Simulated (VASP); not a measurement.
Runs of VASP 6.6.1 on AlPt3. It takes space group Pm-3m (No. 221, cubic). The conventional cell has a = 3.890 Å, b = 3.890 Å, c = 3.890 Å, α = 90.00°, β = 90.00°, γ = 90.00°. Pt (site symmetry 4/mmm) has 8 Pt at 2.75 Å and 4 Al at 2.75 Å as nearest neighbours. Al (site symmetry m-3m) is surrounded by 12 Pt at 2.75 Å. The cell comes from a database or a generator and needn't be the stable form of this composition.

| level | U | gap on the mesh (eV) | pressure (GPa) |
| --- | --- | --- | --- |
| r2SCAN | - | none | -0.3 |
| r2SCAN+U | Pt d U = 2 eV | none | -4.0 |
| r2SCAN+U | Pt d U = 8 eV | none | -18.5 |
| r2SCAN+U | Pt d U = 6 eV | none | (a) |
| r2SCAN+U | Pt d U = 4 eV | none | (b) |
| r2SCAN+U | Pt d U = 3 eV | none | -5.8 |
| r2SCAN+U | Pt d U = 5 eV | none | -10.2 |

Alike in all rows: task density of states; potentials or basis VASP PAW PBE potentials, release 64 (Pt, Al); no spin polarisation; cell as given; k mesh 5 × 5 × 5; cutoff (eV) 520; smearing tetrahedron.

Q: Estimate the missing entries.

A: (a) -12.9; (b) -7.8.

Caveats: the PAW data sets were made with another functional, which shifts forces and pressure a little; tetrahedron occupations give inexact forces and stress in metals; U without spin polarisation on a metal has little footing (some runs); the U is typed as a test and isn't derived for this compound (some runs).

A k mesh can miss the band edges, and the runs leave out spin-orbit coupling on Pt.

A gap of «none» marks a metal or a gap under the smearing width.

Run times: 7 timed runs behind this (inputs of 4 atoms) needed 81 s to 1.7 min of wall time each (median 91 s), on one MPI rank of AMD EPYC 7R13 (Zen 3). Launch command: `mpirun -np 1 vasp_std > vasp.out`. The hosts were shared, so the times are rough.
